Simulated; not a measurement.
# MnAu2 (I4/mmm): notebook

The runs below take MnAu2 through single point, with PBEsol.

Program: an electronic-structure code. These are calculated values, not measurements. Logs are shortened: lines on timing, memory, paths and dates and some standing lists are left out, and cuts for length are marked.

**1. The crystal as given**

Symmetry: I4/mmm, No. 139, tetragonal system. The conventional cell has a = 3.363 Å, b = 3.363 Å, c = 8.592 Å, α = 90.00°, β = 90.00°, γ = 90.00°. Around Au (site symmetry 4mm) lie 5 Au at 2.58 to 2.93 Å and 4 Mn at 2.70 Å. Mn (site symmetry 4/mmm) is surrounded by 10 Au at 2.70 to 3.01 Å.

**2. Single point, PBEsol, collinear spin, ferromagnetic start**

input.yaml

```yaml
crystal:
  lattice:
    - [-1.6815, 1.6815, 4.296]
    - [1.6815, -1.6815, 4.296]
    - [1.6815, 1.6815, -4.296]
  atoms:
    - { symbol: Au, position: [0.65, 0.65, 0.0] }
    - { symbol: Au, position: [0.35, 0.35, 0.0] }
    - { symbol: Mn, position: [0.0, 0.0, 0.0], spin: 3.0 }
hamiltonian:
  xc: pbesol
  pseudopotentials: { kind: paw }
magnetization:
  spin_polarized: true
  initial_magnetization: 3.0
  spin_locking: { lock_magnetization: hard }
kpoints:
  mp_grid: { grid: [9, 9, 9] }
scf:
  occupations: { method: fermi_dirac, width: 0.05 }
  lower_state_search: "off"
output:
  forces: true
  stress: true
  eigenvalues: true
```

Potentials or basis: built-in PAW.

On the command line:

```sh
$ dft run input.yaml --threads 2 --pin off --max-ram 5632MiB --backend cpu --events-out ev --progress --plain --runs-dir out
```

What it wrote:

```text
Warning: output.stress: scf.convergence.dr2_threshold = 1e-7 eV (the SCF's general default) is looser than the 3e-10 eV advised for a printed stress (1e-10 eV for each atom of the cell: 3). What an SCF threshold leaves in a stress goes as its square root, and in the free energy as the threshold itself, and one threshold admits the most on a small cell: of the crystals measured, under no hybrid functional and no lock of the moments, on runs that ended without the residual-converged pass, on stresses that held no estimate of that error, the worst erred by over 100 MPa in a component at 1e-7 eV an atom and by under 5 at 1e-10. Set scf.convergence.dr2_threshold to 3e-10 eV or tighter. The threshold is an SCF's pass mark: one that does not reach it within its budget of iterations ends unconverged, or closes short of it on a stop that the run arms, and scf.convergence.dr2_threshold's page says what that costs each kind of run
Warning: RAYON_NUM_THREADS=2 ignored (pool sized by the plan → 2); use --threads N
basis.fft_grid_basis auto: the FFT boxes are laid along the combinations [[1, 0, 1], [0, 1, 1], [0, 0, 1]] of the cell's own vectors, 3.363, 3.363 and 4.910 Å long. The dense box has 24×24×36 points. Along the cell's own vectors, as sized, it would have 36×36×36, 2.25 times as many. Of the 16 symmetry operations that the crystal satisfies within crystal.symmetry.tolerance (time reversal apart; of a slab, those that keep its plane) the dense box along the cell's own vectors carries 16, and the one as laid loses 12 of those. basis.fft_grid_basis: typed keeps the cell's own vectors: state it where this run's energies or levels are differenced outside the engine with another run's, or held beside a run that keeps those vectors.
Engine: dft, aarch64-unknown-linux-gnu
Pseudopotentials: kind: paw
Pseudopotential: Au, paw, valence charge 19, recommended cutoff 420 eV (normal), Au.paw
Pseudopotential: Mn, paw, valence charge 15, recommended cutoff 420 eV (normal), Mn.paw
Functional definition: PBEsol
  exchange = pbesol_x
  correlation = pbesol_c
Crystal: 3 atoms, lattice volume = 48.587 Å³
Basis set: ecut = 420 eV, 963 PW (Γ), FFT grids on a1+a3, a2+a3, a3, exchange–correlation on 48×48×72 points (8 copies of the dense FFT grid, shifted against one another)
Bands: 34, of which v1, the nominal top of the filled ones, is band 27 counted from 1 (26 counted from 0)
Symmetry: 16 space group operations
Space group: I4/mmm (ITA 139), of the structure as read, at distance tolerance 3.6e-5 Å
Magnetic group: BNS 139.531 (UNI 1191), of the structure as read, at distance tolerance 3.6e-5 Å
k-points: 75 of 729
Non-local potential: Au, projectors of the file, l = 0: 3, l = 1: 2, l = 2: 2, l = 3: 1
Non-local potential: Mn, projectors of the file, l = 0: 3, l = 1: 2, l = 2: 3, l = 3: 1
PAW form: soft (Blöchl's): semilocal exchange-correlation on the pseudo side does not see the compensation charge
PAW frozen core: Au, regenerated for the run's functional, and the local potential with it (the file was generated under x = pbe(κ = 0.804, μ = 0.2195149727645171), c = pbe(β = 0.06672455060314922))
PAW frozen core: Mn, regenerated for the run's functional, and the local potential with it (the file was generated under x = pbe(κ = 0.804, μ = 0.2195149727645171), c = pbe(β = 0.06672455060314922))
PAW one-centre angular grid: Au, 590 points (default); XC on 64 Gauss nodes
PAW one-centre angular grid: Mn, 590 points (default); XC on 64 Gauss nodes
Initial density: superposition of atomic densities (chi_scale 0.1, normalization cell, long waves kept (reshape's long-wave potential 0.00 eV rms))
Starting moments: Σ|m| = 3 μB on 1 of 3 sites
Initial wavefunctions: pseudopotential atomic-orbital guess
Functional: x = pbesol(κ = 0.804, μ = 0.12345679012345678), c = pbesol(β = 0.046)
[... 16 lines left out ...]
SCF converged after 12 iterations
Stability checked in part: among states of this total moment the steps that led to this state did not find it unstable. No probe was made; neither looks for a lower state of another moment (fixed_total_moment; see scf.lower_state_search)
Magnetization: 3.0000 μB (28.0000 up, 25.0000 down)
Absolute magnetization: 3.6141 μB (∫|ρ↑−ρ↓|, with the PAW one-centre terms)
Spin contamination: 0.2864 ħ² per cell (⟨S²⟩ above its minimum at these occupations)
Per-site moments (μB) at R_I (Å): [(-0.010008846946453246, 1.06326), (-0.010008846946453827, 1.06326), (3.1733082147235634, 1.115725950940967)]
Free energy (F): -29882.528571 eV
Harris-Foulkes:  -29882.528571 eV  (|F-HF|=1.52e-8)
Internal energy: -29882.509722 eV  (E = F + TS)
E sigma→0 (E₀):  -29882.519147 eV
Entropy (-TS):   -0.018849 eV (-6.283 meV/atom)
Fermi energy:    18.938209 (↑ 18.217403, ↓ 19.659015) eV
--- Per-component energies (eV) ---
  E_band       = -671.357535
  E_kinetic    = 1511.767436
  E_local      = -5363.437694  (includes V_loc(G=0)·N_el)
  E_nonlocal   = 400.407731
  E_hartree    = 2251.019919
  E_xc         = -565.686141
  E_vxc        = -693.835072  (∫ρ·V_xc dr)
  E_paw        = -20403.652254  (= ΣΔE_a)
  E_vpaw       = -1028.297435  (= ΣTr[D̂ρ^β])
  E_aug_tail   = 0.002697  (compensation charges beyond the density's cutoff)
  E_ewald      = -7713.720024
  E_core_change = 0.788608  (= ΣΔE_core)
  E_smearing   = -0.018849  (= −TS)
  E_closure    = 0.000000  (closes the sum)
  Σ components = -29882.528571   (vs F -29882.528571, Δ=0.00e0)
--- Forces (eV/Å), atoms counted from 1 ---
  atom   1  Au     0.00000000    -0.00000000     2.07782420
  atom   2  Au     0.00000000    -0.00000000    -2.07782420
  atom   3  Mn    -0.00000000     0.00000000     0.00000000
  max |Σ_I F_I| component: 1.21e-17 eV/Å
--- Stress (GPa, compression-positive) ---
       -5.515357       0.000000       0.000000
        0.000000      -5.515357       0.000000
        0.000000       0.000000       2.186377
  P = ⅓ Tr σ = -2.9481 GPa (-29.481 kbar)
--- Band table (eV; the first three rows and the last of 150) ---
  k-point 0 ↑: bands = ["-87.0498", "-87.0329", "-61.5503", "-38.6214", "-38.4005", "-38.4005", "-38.3701", "-38.3701", "-38.3635", "-30.4587", "-30.4587", "-30.3468", "9.3374", "13.2134", "13.2256", "13.5024", "13.5045", "13.8785", "14.3953", "14.3953", "14.7007", "14.7007", "15.7504", "16.0920", "16.9545", "16.9545", "17.3076", "17.8082", "21.2579", "22.1780", "28.1791", "28.1791", "28.6520", "28.6520"]
  k-point 1 ↑: bands = ["-87.0494", "-87.0332", "-61.5501", "-38.6191", "-38.4031", "-38.4023", "-38.3774", "-38.3711", "-38.3595", "-30.4607", "-30.4602", "-30.3463", "9.7192", "13.3189", "13.3825", "13.4182", "13.4328", "13.8303", "14.0163", "14.5575", "14.6268", "14.6813", "15.5003", "16.2815", "16.9748", "17.2719", "17.4032", "17.9108", "21.6631", "22.5326", "25.9423", "26.3606", "27.0261", "27.6402"]
  k-point 2 ↑: bands = ["-87.0483", "-87.0339", "-61.5497", "-38.6123", "-38.4099", "-38.4024", "-38.3974", "-38.3735", "-38.3539", "-30.4650", "-30.4639", "-30.3455", "10.6978", "12.8920", "13.3438", "13.5645", "13.7480", "13.7749", "14.0453", "14.0612", "14.6771", "15.0697", "15.8049", "16.3623", "16.9845", "17.2205", "17.7754", "17.7836", "22.7851", "23.1978", "23.9769", "24.7399", "25.2198", "25.8054"]
  k-point 74 ↓: bands = ["-87.0235", "-87.0183", "-58.1030", "-38.5455", "-38.3966", "-38.3953", "-38.3904", "-38.3274", "-38.3272", "-27.0423", "-27.0402", "-27.0375", "11.5978", "11.9906", "12.2039", "12.6208", "13.4222", "13.6628", "14.3867", "14.7382", "15.1546", "15.9326", "16.0037", "16.6061", "19.7398", "20.0931", "20.1594", "20.3826", "20.4026", "22.9469", "24.6096", "29.9345", "30.4034", "32.4856"]
```

It took 9.7 s on 2 threads of Arm Neoverse V1, shared host; peak memory 0.45 GiB.

What came out:

```
Free energy     : -29882.5286 eV
Pressure        : -2.9 GPa
Largest force   : 2.078 eV/Å
Net moment      : 3.00 μB per cell
Absolute moment : 3.61 μB per cell
Site moments    : Au -0.01; Mn +3.17 μB
```

Forces on the atoms (eV/Å):
```
Au   0.000  0.000  2.078
Au   0.000  0.000 -2.078
Mn   0.000  0.000  0.000
```

Stress tensor (GPa, compression positive):
```
-5.52  0.00  0.00
 0.00 -5.52  0.00
 0.00  0.00  2.19
```

Caveat: the total moment is fixed, so each spin has its own Fermi level; the PAW data sets come from PBE, with cores solved anew for the run's functional, which leaves a small shift of forces and pressure; forces of over 1 eV/Å show positions far from the minimum, so gaps and moduli don't describe the material at rest; the thresholds are loose for stress. The run has no spin-orbit coupling, so splittings on Au are missing.

**3. Single point, PBEsol, collinear spin, ferromagnetic start**

input.yaml, as its differences from that of step 2:

```diff
@@ -8,3 +8,3 @@
     - { symbol: Au, position: [0.35, 0.35, 0.0] }
-    - { symbol: Mn, position: [0.0, 0.0, 0.0], spin: 3.0 }
+    - { symbol: Mn, position: [0.0, 0.0, 0.0], spin: 4.0 }
 hamiltonian:
@@ -14,3 +14,3 @@
   spin_polarized: true
-  initial_magnetization: 3.0
+  initial_magnetization: 4.0
   spin_locking: { lock_magnetization: hard }
```

Potentials or basis: built-in PAW.

On the command line:

```sh
$ dft run input.yaml --threads 2 --pin off --max-ram 5632MiB --backend cpu --events-out ev --progress --plain --runs-dir out
```

What it wrote:

```text
Warning: output.stress: scf.convergence.dr2_threshold = 1e-7 eV (the SCF's general default) is looser than the 3e-10 eV advised for a printed stress (1e-10 eV for each atom of the cell: 3). What an SCF threshold leaves in a stress goes as its square root, and in the free energy as the threshold itself, and one threshold admits the most on a small cell: of the crystals measured, under no hybrid functional and no lock of the moments, on runs that ended without the residual-converged pass, on stresses that held no estimate of that error, the worst erred by over 100 MPa in a component at 1e-7 eV an atom and by under 5 at 1e-10. Set scf.convergence.dr2_threshold to 3e-10 eV or tighter. The threshold is an SCF's pass mark: one that does not reach it within its budget of iterations ends unconverged, or closes short of it on a stop that the run arms, and scf.convergence.dr2_threshold's page says what that costs each kind of run
Warning: RAYON_NUM_THREADS=2 ignored (pool sized by the plan → 2); use --threads N
basis.fft_grid_basis auto: the FFT boxes are laid along the combinations [[1, 0, 1], [0, 1, 1], [0, 0, 1]] of the cell's own vectors, 3.363, 3.363 and 4.910 Å long. The dense box has 24×24×36 points. Along the cell's own vectors, as sized, it would have 36×36×36, 2.25 times as many. Of the 16 symmetry operations that the crystal satisfies within crystal.symmetry.tolerance (time reversal apart; of a slab, those that keep its plane) the dense box along the cell's own vectors carries 16, and the one as laid loses 12 of those. basis.fft_grid_basis: typed keeps the cell's own vectors: state it where this run's energies or levels are differenced outside the engine with another run's, or held beside a run that keeps those vectors.
[... 75 lines left out ...]
  atom   3  Mn    -0.00000000     0.00000000     0.00000000
  max |Σ_I F_I| component: 6.94e-18 eV/Å
--- Stress (GPa, compression-positive) ---
       -1.755673       0.000000       0.000000
        0.000000      -1.755673       0.000000
        0.000000       0.000000       7.216206
  P = ⅓ Tr σ = 1.2350 GPa (12.350 kbar)
--- Band table (eV; the first three rows and the last of 150) ---
  k-point 0 ↑: bands = ["-86.9547", "-86.9378", "-61.9627", "-38.5155", "-38.3237", "-38.3237", "-38.2933", "-38.2933", "-38.2570", "-30.8397", "-30.8397", "-30.8124", "9.2737", "13.2155", "13.2490", "13.4337", "13.5475", "13.8629", "14.4441", "14.4441", "14.7586", "14.7586", "15.7986", "15.8524", "16.5242", "16.5242", "17.0741", "17.5461", "21.1197", "22.1626", "28.0676", "28.0676", "28.5722", "28.5722", "29.4399"]
  k-point 1 ↑: bands = ["-86.9543", "-86.9381", "-61.9626", "-38.5134", "-38.3264", "-38.3227", "-38.3005", "-38.2943", "-38.2559", "-30.8417", "-30.8412", "-30.8119", "9.6574", "13.3391", "13.3699", "13.3773", "13.4664", "13.8650", "14.0028", "14.5991", "14.6622", "14.7323", "15.4565", "16.0278", "16.5577", "17.0289", "17.0988", "17.6656", "21.5456", "22.5025", "25.8688", "26.2466", "26.9160", "27.5698", "32.5754"]
  k-point 2 ↑: bands = ["-86.9532", "-86.9388", "-61.9621", "-38.5068", "-38.3331", "-38.3202", "-38.3174", "-38.2967", "-38.2556", "-30.8460", "-30.8448", "-30.8111", "10.6452", "12.9071", "13.3214", "13.5848", "13.6994", "13.8235", "14.0499", "14.0644", "14.6980", "15.1008", "15.8162", "16.0821", "16.6097", "16.9474", "17.5055", "17.5273", "22.6971", "23.1561", "23.9024", "24.6247", "25.1193", "25.7308", "30.3311"]
  k-point 74 ↓: bands = ["-86.8839", "-86.8787", "-57.8721", "-38.3895", "-38.2675", "-38.2664", "-38.2356", "-38.1984", "-38.1966", "-26.8188", "-26.8167", "-26.8068", "11.7026", "12.0866", "12.3234", "12.7272", "13.5485", "13.7845", "14.5015", "14.8458", "15.2654", "16.0668", "16.1377", "16.7419", "19.9273", "20.3567", "20.4257", "20.5229", "20.5515", "23.0530", "24.7160", "30.0518", "30.5147", "32.5973", "33.1925"]
```

It took 12 s on 2 threads of Arm Neoverse V1, shared host; peak memory 0.46 GiB.

Results:

```yaml
Free_energy: -29882.9455 eV
Pressure: 1.2 GPa
Largest_force: 1.999 eV/Å
Net_moment: 4.00 μB per cell
Absolute_moment: 4.24 μB per cell
Site_moments: Au +0.08; Mn +3.79 μB
```

Forces in eV/Å, atoms in the order of the input:
```
Au   0.000  0.000  1.999
Au   0.000  0.000 -1.999
Mn   0.000  0.000  0.000
```

Stress tensor (GPa, compression positive):
```
-1.76  0.00  0.00
 0.00 -1.76  0.00
 0.00  0.00  7.22
```

Caveat: the total moment is fixed, so each spin has its own Fermi level; the PAW data sets come from PBE, with cores solved anew for the run's functional, which leaves a small shift of forces and pressure; forces of over 1 eV/Å show positions far from the minimum, so gaps and moduli don't describe the material at rest; the thresholds are loose for stress.

(Continued in part 2 of 3.)
